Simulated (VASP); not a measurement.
A calculation with VASP 6.6.1 of NbB2 (ASE script, structure typed inline):

Contents of run.py:

```python
from ase import Atoms
from ase.calculators.vasp import Vasp
from ase.dft.bandgap import bandgap

atoms = Atoms(
    ['Nb', 'B', 'B'],
    cell=[[3.086, 0.0, 0.0], [-1.543, 2.6725543961, 0.0], [0.0, 0.0, 3.306]],
    scaled_positions=[[0.0, 0.0, 0.0], [0.6666666667, 0.3333333333, 0.5], [0.3333333333, 0.6666666667, 0.5]],
    pbc=True,
)
calc = Vasp(
    directory='calc',
    xc='rpbe',
    pp='PBE',
    setups='minimal',
    prec='Accurate',
    encut=500,
    ediff=1e-06,
    ismear=0,
    sigma=0.1,
    lreal=False,
    lasph=True,
    nelm=60,
    algo='Normal',
    isif=2,
    lwave=False,
    lcharg=False,
    kpts=[10, 10, 8],
    gamma=True,
)
atoms.calc = calc

print('energy (eV):', atoms.get_potential_energy())
print('free energy (eV):', atoms.get_potential_energy(force_consistent=True))
print('forces (eV/A):')
print(atoms.get_forces())
print('stress (eV/A^3, Voigt):', atoms.get_stress())
print('Fermi level (eV):', calc.get_fermi_level())
gap, top, bottom = bandgap(calc)
print('band gap (eV):', gap, 'from (spin, k, band)', top, 'to', bottom)
```

Potentials or basis: VASP PAW PBE potentials, release 64 (Nb_pv, B).

Run with:

```bash
$ python run.py
```

Q: Write the same calculation in another form: native input, structure from a POSCAR.

A: As run:

File INCAR:

```
SYSTEM = NbB2
PREC = Accurate
ENCUT = 500
EDIFF = 1E-7
ISMEAR = 0
SIGMA = 0.1
LREAL = .False.
LASPH = .True.
NELM = 100
ALGO = Normal
ISIF = 2
LWAVE = .False.
LCHARG = .False.
GGA = RP
```

File KPOINTS:

```
regular mesh
0
Gamma
  10 10 8
  0 0 0
```

File POSCAR:

```
NbB2
1.0
    3.0860000000      0.0000000000      0.0000000000
   -1.5430000000      2.6725543961      0.0000000000
    0.0000000000      0.0000000000      3.3060000000
Nb B
1 2
Cartesian
    0.0000000000      0.0000000000      0.0000000000
    1.5430000002      0.8908514653      1.6530000000
   -0.0000000002      1.7817029308      1.6530000000
```

Potentials or basis: VASP PAW PBE potentials, release 64 (Nb_pv, B).

Launch:

```bash
$ cat potpaw_PBE.64/Nb_pv/POTCAR potpaw_PBE.64/B/POTCAR > POTCAR
$ mpirun -np 1 vasp_std > vasp.out
```

Both were run:

|  | ASE script, structure typed inline | native input, structure from a POSCAR |
| --- | --- | --- |
| Pressure | 13.6 GPa | 13.6 GPa |
| Band gap on the k mesh | none (metal or under the smearing width) | none (metal or under the smearing width) |

Keys that steer only the numerical path or the files written may differ.

Caveat: the PAW data sets were made with another functional, which shifts forces and pressure a little.

Of two timed runs behind this (RPBE single point; inputs of 3 atoms), the shorter took 19 s of wall time and the longer 20 s, on one MPI rank of Intel Xeon Platinum 8488C (Sapphire Rapids). The hosts were shared with other jobs, which can slow a run.
